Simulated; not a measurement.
**A sublattice moved along a line in GaAs**

Theory: DFT r2SCAN, scalar-relativistic, plane waves, PAW. The runs took a 500 eV cutoff, a Γ-centred 8×8×8 mesh and Gaussian smearing (0.05 eV). No spin polarisation. Energies are free energies at this smearing, counted from the undisturbed cell; pressure is positive in compression.

The undisturbed cell (relaxed at this level):

```
CELL_PARAMETERS angstrom
0.00000 2.83320 2.83320
2.83320 0.00000 2.83320
2.83320 2.83320 0.00000
ATOMIC_POSITIONS crystal
Ga 0.00000 0.00000 0.00000
As 0.75000 0.75000 0.75000
```

Every Ga atom is moved by x along the Cartesian unit vector (0.000, 0.000, 1.000); the cell and all other atoms stay fixed.

```tsv
x (Å)	ΔE (meV/cell)	force along x on the moved atoms (eV/Å)	pressure (GPa)	gap on the mesh (eV)
-0.5000	1053.3	3.76	6.7	0.00
-0.2500	284.8	2.22	1.8	0.38
0.0000	0.0	0.00	0.0	0.96
0.0625	18.2	-0.58	0.1	0.78
0.1250	72.6	-1.15	0.5	0.61
0.1875	162.0	-1.70	1.0	0.48
0.3125	438.6	-2.69	?	?
0.3750	620.5	-3.12	3.9	0.14
0.4375	826.8	?	?	0.00
```

By symmetry 0.5000 repeats -0.5000, -0.3750 repeats 0.3750, 0.2500 repeats -0.2500, -0.1250 repeats 0.1250 in energy, with the opposite slope along the path. Where the gap reads zero the k-mesh, chosen for the insulator, is on the coarse side.

Task: Give the withheld values.

Result: pressure (GPa) at x (Å) = 0.3125: 2.7; gap on the mesh (eV) at x (Å) = 0.3125: 0.31; force along x on the moved atoms (eV/Å) at x (Å) = 0.4375: -3.47; pressure (GPa) at x (Å) = 0.4375: 5.2.

Time and hardware: 9 of the runs behind this (r2SCAN single point; inputs of 2 atoms) took 5.6 to 23 s of wall time each (median 16 s), on one thread of Arm Neoverse V1. Launch command: `dft run input.yaml --threads 1 --pin off --max-ram 2560MiB --backend cpu --events-out ev --progress --plain --runs-dir out`. The hosts were shared, so the times are rough. The program was a development build.
